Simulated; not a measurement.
**Two runs on LaCu₂**

The cell is COD entry 2310318, as deposited and not checked against the literature; nothing was relaxed.

First run: DFT, PBE, all-electron LAPW, scalar-relativistic.

Command: `dft run input.yaml --threads 1 --pin off --max-ram 3072MiB --backend cpu --events-out ev --progress --plain --runs-dir out` The run took about 61 s on 1 thread of a shared machine.

```yaml
crystal:
  lattice:
    - [4.3460015567, 0.0, 0.0]
    - [-2.1730007784, 3.763747753, 0.0]
    - [0.0, 0.0, 3.807]
  atoms:
    - { symbol: La, position: [0.0, 0.0, 0.0] }
    - { symbol: Cu, position: [0.3333333333, 0.6666666667, 0.5] }
    - { symbol: Cu, position: [0.6666666667, 0.3333333333, 0.5] }
kpoints:
  mp_grid: { grid: [11, 11, 11] }
  band_path:
    path:
      - [0.0, 0.0, 0.0]
      - [0.5, 0.0, 0.0]
      - [0.3333333333, 0.3333333333, 0.0]
      - [0.0, 0.0, 0.0]
      - [0.0, 0.0, 0.5]
      - [0.5, 0.0, 0.5]
      - [0.3333333333, 0.3333333333, 0.5]
      - [0.0, 0.0, 0.5]
      - [0.5, 0.0, 0.5]
    npoints: 8
scf:
  occupations: { method: fermi_dirac, width: 0.05 }
hamiltonian:
  xc: pbe
  pseudopotentials: { kind: all_electron, lapw: { basis_error: 0.001 } }
output:
  forces: true
  stress: true
  eigenvalues: true
  fatbands: true
  populations: true
  dos: { projected: true, de: 0.2, e_range: [-14, 8] }
```

Result: converged; pressure 0.68 GPa; 12 SCF iterations.

Spin–orbit coupling is left out, though it moves levels of the heavy atoms by tenths of an eV or more.

The input is then changed:

```diff
@@ -27,10 +27,9 @@
   xc: pbe
   pseudopotentials: { kind: all_electron, lapw: { basis_error: 0.001 } }
+  hubbard: { sites: [{ species: La, l: f, u_eff: 4.0 }], double_counting: fll }
 output:
   forces: true
   stress: true
   eigenvalues: true
-  fatbands: true
   populations: true
-  dos: { projected: true, de: 0.2, e_range: [-14, 8] }
```

(1) Predict the outcome of the changed run.

Results:

(1) It converged; pressure 1.49 GPa; 12 SCF iterations.
